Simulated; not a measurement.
# WN2 (R-3m): notebook

The runs below take WN2 through single point, equation of state, with LDA.

Program: an electronic-structure code. These are calculated values, not measurements. Logs are shortened: lines on timing, memory, paths and dates and some standing lists are left out, and cuts for length are marked.

## 1. The crystal as given

It takes space group R-3m (No. 166, trigonal). Conventional cell: a = 2.890 Å, b = 2.890 Å, c = 16.400 Å, α = 90.00°, β = 90.00°, γ = 120.00°. W (site symmetry -3m) has 6 W at 2.89 Å and 8 N at 2.90 to 3.06 Å as nearest neighbours. Around N (site symmetry 3m) lie 3 N at 1.70 Å.

## 2. Single point, LDA, 12.39 Å³/atom (volume scaled by 0.94)

Contents of input.yaml:

```yaml
crystal:
  lattice:
    - [1.4155019271, 0.8172404187, 5.3550707277]
    - [-1.4155019271, 0.8172404187, 5.3550707277]
    - [0.0, -1.6344808373, 5.3550707277]
  atoms:
    - { symbol: W, position: [0.0, 0.0, 0.0] }
    - { symbol: "N", position: [0.823, 0.823, 0.823] }
    - { symbol: "N", position: [0.177, 0.177, 0.177] }
hamiltonian:
  xc: lda
  pseudopotentials: { kind: paw }
kpoints:
  mp_grid: { grid: [11, 11, 11] }
scf:
  occupations: { method: fermi_dirac, width: 0.05 }
output:
  forces: true
  stress: true
  eigenvalues: true
```

Potentials or basis: built-in PAW.

Run with:

```console
$ dft run input.yaml --threads 2 --pin off --max-ram 5632MiB --backend cpu --events-out ev --progress --plain --runs-dir out
```

The log of the run:

```text
Warning: RAYON_NUM_THREADS=2 ignored (pool sized by the plan → 2); use --threads N
basis.fft_grid_basis auto: the FFT boxes are laid along the combinations [[1, 0, -1], [0, 1, -1], [0, 0, 1]] of the cell's own vectors, 2.831, 2.831 and 5.599 Å long. The dense box has 20×20×40 points. Along the cell's own vectors, as sized, it would have 40×40×40, 4.00 times as many. Of the 12 symmetry operations that the crystal satisfies within crystal.symmetry.tolerance (time reversal apart; of a slab, those that keep its plane) the dense box along the cell's own vectors carries 12, and the one as laid loses 8 of those. basis.fft_grid_basis: typed keeps the cell's own vectors: state it where this run's energies or levels are differenced outside the engine with another run's, or held beside a run that keeps those vectors.
Engine: dft, x86_64-unknown-linux-gnu
Pseudopotentials: kind: paw
Pseudopotential: W, paw, valence charge 14, recommended cutoff 420 eV (normal), W.paw
Pseudopotential: N, paw, valence charge 5, recommended cutoff 420 eV (normal), N.paw
Functional definition: SPW92
  exchange = slater_x
  correlation = pw_c
Crystal: 3 atoms, lattice volume = 37.169 Å³
Basis set: ecut = 420 eV, 743 PW (Γ), FFT grids on a1−a3, a2−a3, a3
Bands: 16, of which v1, the nominal top of the filled ones, is band 12 counted from 1 (11 counted from 0)
Symmetry: 12 space group operations
Space group: R-3m (ITA 166), of the structure as read, at distance tolerance 3.3e-5 Å
k-points: 146 of 1331
Non-local potential: W, projectors of the file, l = 0: 3, l = 1: 2, l = 2: 2, l = 3: 1
Non-local potential: N, projectors of the file, l = 0: 2, l = 1: 2, l = 2: 1
PAW form: soft (Blöchl's): semilocal exchange-correlation on the pseudo side does not see the compensation charge
PAW frozen core: W, regenerated for the run's functional, and the local potential with it (the file was generated under x = pbe(κ = 0.804, μ = 0.2195149727645171), c = pbe(β = 0.06672455060314922))
PAW frozen core: N, regenerated for the run's functional, and the local potential with it (the file was generated under x = pbe(κ = 0.804, μ = 0.2195149727645171), c = pbe(β = 0.06672455060314922))
PAW one-centre angular grid: W, 590 points (default); XC on 64 Gauss nodes
PAW one-centre angular grid: N, 110 points (default); XC on 64 Gauss nodes
Initial density: superposition of atomic densities (neutral atoms: chi_scale 0, normalization atom), corrected by the library's trained network
Initial wavefunctions: pseudopotential atomic-orbital guess
Functional: x = slater, c = lda
SCF iter   1: F=—  HF=-10869.390148 eV  |F-HF|=—  |Δ(HF+E_count)|=         —  Δρ=1.27e-2  dr2=2.70e-2  ethr=1.77e-3  ⟨swp⟩=5.4  Hψ=10290  notcnv=0
preconditioner: auto → none  [metal: Δε(μ)=0.015 eV  Ē_g=8.447 eV  σ=0.050 eV  W_gap=0.07  n_scr=4 (ndim 8)  ℏωp=24.4 eV  f_vac=0.000  D(μ)=2.32/eV (n_scr^D=28)  sad-step TF]
SCF iter   2: F=—  HF=-10869.384339 eV  |F-HF|=—  |Δ(HF+E_count)|=   5.81e-3  Δρ=5.83e-3  dr2=6.13e-3  ethr=1.12e-4  ⟨swp⟩=1.6  Hψ=3596  notcnv=0
SCF iter   3: F=—  HF=-10869.382586 eV  |F-HF|=—  |Δ(HF+E_count)|=   1.75e-3  Δρ=6.25e-4  dr2=7.93e-5  ethr=2.55e-5  ⟨swp⟩=2.4  Hψ=3317  notcnv=0
SCF iter   4: F=—  HF=-10869.382593 eV  |F-HF|=—  |Δ(HF+E_count)|=   6.71e-6  Δρ=1.38e-4  dr2=6.32e-6  ethr=3.30e-7  ⟨swp⟩=2.2  Hψ=3608  notcnv=0
SCF iter   5: F=—  HF=-10869.382591 eV  |F-HF|=—  |Δ(HF+E_count)|=   1.12e-6  Δρ=3.07e-5  dr2=4.99e-7  ethr=2.63e-8  ⟨swp⟩=3.0  Hψ=4081  notcnv=0
SCF iter   6: F=-10869.382591 eV  HF=-10869.382591 eV  |F-HF|=1.20e-8  |Δ(HF+E_count)|=   7.46e-8  Δρ=7.69e-6  dr2=1.69e-8  ethr=4.17e-10  ⟨swp⟩=4.1  Hψ=7545  notcnv=0
SCF 1 converged in 6 iterations: F = -10869.382591 eV  dr2 = 1.69e-8
SCF converged after 6 iterations
Free energy (F): -10869.382591 eV
Harris-Foulkes:  -10869.382591 eV  (|F-HF|=1.20e-8)
Internal energy: -10869.363982 eV  (E = F + TS)
E sigma→0 (E₀):  -10869.373287 eV
Entropy (-TS):   -0.018609 eV (-6.203 meV/atom)
Fermi energy:    12.607013 eV
--- Per-component energies (eV) ---
  E_band       = -183.082402
  E_kinetic    = 688.566789
  E_local      = -1202.329285  (includes V_loc(G=0)·N_el)
  E_nonlocal   = 104.442214
  E_hartree    = 386.673663
  E_xc         = -376.690295
  E_vxc        = -381.433496  (∫ρ·V_xc dr)
  E_paw        = -8541.610408  (= ΣΔE_a)
  E_vpaw       = -165.676843  (= ΣTr[D̂ρ^β])
  E_aug_tail   = 0.000083  (compensation charges beyond the density's cutoff)
  E_ewald      = -1928.859984
  E_core_change = 0.443241  (= ΣΔE_core)
  E_smearing   = -0.018609  (= −TS)
  E_closure    = -0.000000  (closes the sum)
  Σ components = -10869.382591   (vs F -10869.382591, Δ=0.00e0)
--- Forces (eV/Å), atoms counted from 1 ---
  atom   1  W      0.00000000     0.00000000    -0.00000000
  atom   2  N      0.00000000    -0.00000000    -0.40632788
  atom   3  N     -0.00000000     0.00000000     0.40632788
  max |Σ_I F_I| component: 1.67e-16 eV/Å
--- Stress (GPa, compression-positive) ---
      -23.229817       0.000000      -0.000000
        0.000000     -23.229817       0.000000
       -0.000000       0.000000     -20.018838
  P = ⅓ Tr σ = -22.1595 GPa (-221.595 kbar)
--- Band table (eV; the first three rows and the last of 146) ---
  k-point 0: bands = ["-61.7121", "-26.1959", "-25.2528", "-25.2528", "-8.1625", "4.2184", "6.0480", "6.9086", "6.9086", "8.6180", "11.4300", "12.3053", "12.3053", "14.6696", "14.7487", "14.7487"]
  k-point 1: bands = ["-61.7062", "-26.1857", "-25.3288", "-25.2704", "-8.0158", "4.1000", "5.8012", "6.4157", "6.7048", "9.7363", "11.5588", "12.0332", "12.5953", "14.1412", "14.5099", "14.9946"]
  k-point 2: bands = ["-61.6902", "-26.1583", "-25.5290", "-25.3171", "-7.5813", "2.9816", "5.2678", "6.2225", "7.3655", "10.8849", "11.4444", "11.9424", "13.0784", "13.4382", "13.8089", "14.8172"]
  k-point 145: bands = ["-61.7062", "-26.1866", "-25.3288", "-25.2704", "-7.9667", "3.3655", "5.5262", "6.7190", "7.5269", "9.5545", "11.9271", "12.2972", "12.5570", "14.3476", "14.6503", "14.9923"]
```

Run time: 6.4 s. Hardware: 2 threads of Intel Xeon at 2.50GHz (Skylake/Cascade Lake), shared host; peak memory 0.37 GiB.

Results:

* Free energy: -10869.3826 eV
* Pressure: -22.2 GPa
* Largest force: 0.406 eV/Å
* Band gap on the k mesh: none (metal or under the smearing width)

Caveat: the pressure holds a Pulay correction of +0.7 GPa for the finite cutoff; the PAW data sets come from PBE, with cores solved anew for the run's functional, which leaves a small shift of forces and pressure.

## 3. Single point, LDA, 12.65 Å³/atom (volume scaled by 0.96)

input.yaml, as its differences from that of step 2:

```diff
@@ -2,5 +2,5 @@
   lattice:
-    - [1.4155019271, 0.8172404187, 5.3550707277]
-    - [-1.4155019271, 0.8172404187, 5.3550707277]
-    - [0.0, -1.6344808373, 5.3550707277]
+    - [1.425470579, 0.8229958225, 5.3927837359]
+    - [-1.425470579, 0.8229958225, 5.3927837359]
+    - [0.0, -1.645991645, 5.3927837359]
   atoms:
@@ -20 +20,5 @@
   eigenvalues: true
+  write_density: true
+  write_potential: true
+  elf: true
+  volumetric_format: npy
```

Potentials or basis: built-in PAW.

Run with:

```console
$ dft run input.yaml --threads 2 --pin off --max-ram 5632MiB --backend cpu --events-out ev --progress --plain --runs-dir out
```

Wall time 9.3 s (2 threads of Intel Xeon at 2.50GHz (Skylake/Cascade Lake), shared host); peak memory 0.39 GiB.

It converged, with:

```yaml
Free_energy: -10869.2676 eV
Pressure: -24.4 GPa
Largest_force: 0.311 eV/Å
Band_gap_on_the_k_mesh: none (metal or under the smearing width)
```

Caveat: the pressure holds a Pulay correction of +0.6 GPa for the finite cutoff; the PAW data sets come from PBE, with cores solved anew for the run's functional, which leaves a small shift of forces and pressure.

## 4. Single point, LDA, 12.92 Å³/atom (volume scaled by 0.98)

Contents of input.yaml:

```yaml
crystal:
  lattice:
    - [1.4353017212, 0.8286718351, 5.4299765232]
    - [-1.4353017212, 0.8286718351, 5.4299765232]
    - [0.0, -1.6573436703, 5.4299765232]
  atoms:
    - { symbol: W, position: [0.0, 0.0, 0.0] }
    - { symbol: "N", position: [0.823, 0.823, 0.823] }
    - { symbol: "N", position: [0.177, 0.177, 0.177] }
hamiltonian:
  xc: lda
  pseudopotentials: { kind: paw }
kpoints:
  mp_grid: { grid: [11, 11, 11] }
scf:
  occupations: { method: fermi_dirac, width: 0.05 }
output:
  forces: true
  stress: true
  eigenvalues: true
```

Run with:

```console
$ dft run input.yaml --threads 2 --pin off --max-ram 5632MiB --backend cpu --events-out ev --progress --plain --runs-dir out
```

It took 6.4 s on 2 threads of Intel Xeon at 2.50GHz (Skylake/Cascade Lake), shared host; peak memory 0.38 GiB.

It converged, with:

```yaml
Free_energy: -10869.1419 eV
Pressure: -26.5 GPa
Largest_force: 0.226 eV/Å
Band_gap_on_the_k_mesh: none (metal or under the smearing width)
```

Caveat: the pressure holds a Pulay correction of +0.6 GPa for the finite cutoff; the PAW data sets come from PBE, with cores solved anew for the run's functional, which leaves a small shift of forces and pressure.

## 5. Single point, LDA, 13.18 Å³/atom

input.yaml, as its differences from that of step 4:

```diff
@@ -2,5 +2,5 @@
   lattice:
-    - [1.4353017212, 0.8286718351, 5.4299765232]
-    - [-1.4353017212, 0.8286718351, 5.4299765232]
-    - [0.0, -1.6573436703, 5.4299765232]
+    - [1.445, 0.834271139, 5.4666666667]
+    - [-1.445, 0.834271139, 5.4666666667]
+    - [0.0, -1.668542278, 5.4666666667]
   atoms:
```

Run with:

```console
$ dft run input.yaml --threads 2 --pin off --max-ram 5632MiB --backend cpu --events-out ev --progress --plain --runs-dir out
```

Run time: 6.7 s. Hardware: 2 threads of Intel Xeon at 2.50GHz (Skylake/Cascade Lake), shared host; peak memory 0.38 GiB.

It converged, with:

```
Free energy            : -10869.0065 eV
Pressure               : -28.3 GPa
Largest force          : 0.148 eV/Å
Band gap on the k mesh : none (metal or under the smearing width)
```

Caveat: the pressure holds a Pulay correction of +0.6 GPa for the finite cutoff; the PAW data sets come from PBE, with cores solved anew for the run's functional, which leaves a small shift of forces and pressure.

## 6. Single point, LDA, 13.44 Å³/atom (volume scaled by 1.02)

input.yaml, as its differences from that of step 5:

```diff
@@ -2,5 +2,5 @@
   lattice:
-    - [1.445, 0.834271139, 5.4666666667]
-    - [-1.445, 0.834271139, 5.4666666667]
-    - [0.0, -1.668542278, 5.4666666667]
+    - [1.4545698153, 0.8397962744, 5.5028708123]
+    - [-1.4545698153, 0.8397962744, 5.5028708123]
+    - [0.0, -1.6795925489, 5.5028708123]
   atoms:
```

Potentials or basis: built-in PAW.

Run with:

```console
$ dft run input.yaml --threads 2 --pin off --max-ram 5632MiB --backend cpu --events-out ev --progress --plain --runs-dir out
```

Wall time 6.7 s (2 threads of Intel Xeon at 2.50GHz (Skylake/Cascade Lake), shared host); peak memory 0.38 GiB.

The run converged. Its results:

```
Free energy            : -10868.8628 eV
Pressure               : -29.9 GPa
Largest force          : 0.076 eV/Å
Band gap on the k mesh : none (metal or under the smearing width)
```

Caveat: the pressure holds a Pulay correction of +0.6 GPa for the finite cutoff; the PAW data sets come from PBE, with cores solved anew for the run's functional, which leaves a small shift of forces and pressure.

## 7. Single point, LDA, 13.71 Å³/atom (volume scaled by 1.04)

input.yaml, as its differences from that of step 6:

```diff
@@ -2,5 +2,5 @@
   lattice:
-    - [1.4545698153, 0.8397962744, 5.5028708123]
-    - [-1.4545698153, 0.8397962744, 5.5028708123]
-    - [0.0, -1.6795925489, 5.5028708123]
+    - [1.4640153385, 0.8452496498, 5.5386047409]
+    - [-1.4640153385, 0.8452496498, 5.5386047409]
+    - [0.0, -1.6904992996, 5.5386047409]
   atoms:
```

Run with:

```console
$ dft run input.yaml --threads 2 --pin off --max-ram 5632MiB --backend cpu --events-out ev --progress --plain --runs-dir out
```

It took 8.4 s on 2 threads of Intel Xeon at 2.50GHz (Skylake/Cascade Lake), shared host; peak memory 0.39 GiB.

Results (log left out):

| Item | Value |
| --- | --- |
| Free energy | -10868.7115 eV |
| Pressure | -31.3 GPa |
| Largest force | 0.008 eV/Å |
| Band gap on the k mesh | none (metal or under the smearing width) |

Caveat: the pressure holds a Pulay correction of +0.6 GPa for the finite cutoff; the PAW data sets come from PBE, with cores solved anew for the run's functional, which leaves a small shift of forces and pressure.

## 8. Single point, LDA, 13.97 Å³/atom (volume scaled by 1.06)

input.yaml, as its differences from that of step 7:

```diff
@@ -2,5 +2,5 @@
   lattice:
-    - [1.4640153385, 0.8452496498, 5.5386047409]
-    - [-1.4640153385, 0.8452496498, 5.5386047409]
-    - [0.0, -1.6904992996, 5.5386047409]
+    - [1.4733405284, 0.8506335507, 5.5738834293]
+    - [-1.4733405284, 0.8506335507, 5.5738834293]
+    - [0.0, -1.7012671014, 5.5738834293]
   atoms:
```

Run with:

```console
$ dft run input.yaml --threads 2 --pin off --max-ram 5632MiB --backend cpu --events-out ev --progress --plain --runs-dir out
```

Wall time 6.8 s (2 threads of Intel Xeon at 2.50GHz (Skylake/Cascade Lake), shared host); peak memory 0.39 GiB.

Results (log left out):

```yaml
Free_energy: -10868.5537 eV
Pressure: -32.6 GPa
Largest_force: 0.057 eV/Å
Band_gap_on_the_k_mesh: none (metal or under the smearing width)
```

Caveat: the pressure holds a Pulay correction of +0.6 GPa for the finite cutoff; the PAW data sets come from PBE, with cores solved anew for the run's functional, which leaves a small shift of forces and pressure.

## 9. Equation of state, LDA

Potentials or basis: built-in PAW.

No new run: the results of the series are fitted here.

What came out:

```yaml
Equilibrium_volume: outside the volumes run
```

Energy against volume, from the lowest point:
| volume (Å³/atom) | energy (meV/atom) |
| --- | --- |
| 12.390 | 0.00 |
| 12.653 | 38.33 |
| 12.917 | 80.24 |
| 13.180 | 125.37 |
| 13.444 | 173.26 |
| 13.708 | 223.69 |
| 13.971 | 276.30 |

Spin-orbit coupling is left out, which matters for the levels of W.
